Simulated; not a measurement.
## ZrO2 (Fm-3m), two-dimensional strain map

Computed with DFT PBE, scalar-relativistic, plane waves, PAW. Settings: plane waves to 420 eV, k-mesh 8×8×8 (Γ-centred), Gaussian smearing 0.05 eV. No spin polarisation. Energies are free energies at this smearing, counted from the undisturbed cell; pressure is positive in compression.

Zero of the scan (as given, not relaxed at this level; it stands at 6.8 GPa; this fluorite-type form isn't the usual structure):

```xyz
3
Lattice="0.0000 2.5350 2.5350 2.5350 0.0000 2.5350 2.5350 2.5350 0.0000" Properties=species:S:1:pos:R:3 pbc="T T T"
Zr    0.0000    0.0000    0.0000
O     1.2675    1.2675    1.2675
O     3.8025    3.8025    3.8025
```

The cell is strained by p along both x and y and by q along z, fractional coordinates fixed. Points are written (p, q).

Energy above the undisturbed cell in meV/atom (a dash: not computed):

```
 p \ q  -0.050  -0.025  0.000  0.025  0.050
-0.050       ?       ?  172.9  150.9  153.5
-0.025       ?    88.0   52.8   43.1   56.2
 0.000    73.9    23.7    0.0      ?   21.2
 0.025    58.5    18.7    3.8   11.4   39.0
 0.050    95.2    63.5   55.7   69.0  101.1
```

Question: Fill in the withheld energies.

Answer: (-0.050, -0.050): 301.5; (-0.050, -0.025): 222.2; (-0.025, -0.050): 151.2; (0.000, 0.025): -0.1.

Cost: 25 of the runs behind this (PBE single point; inputs of 3 atoms) took 1.2 to 5.8 s of wall time each (median 4.3 s), on one thread of Intel Xeon at 2.5 GHz (Skylake/Cascade Lake) or Intel Xeon at 2.7 GHz. Launch command: `dft run input.yaml --threads 1 --pin off --max-ram 2560MiB --backend cpu --events-out ev --progress --plain --runs-dir out`. The hosts were shared with other jobs. The program was a development build.
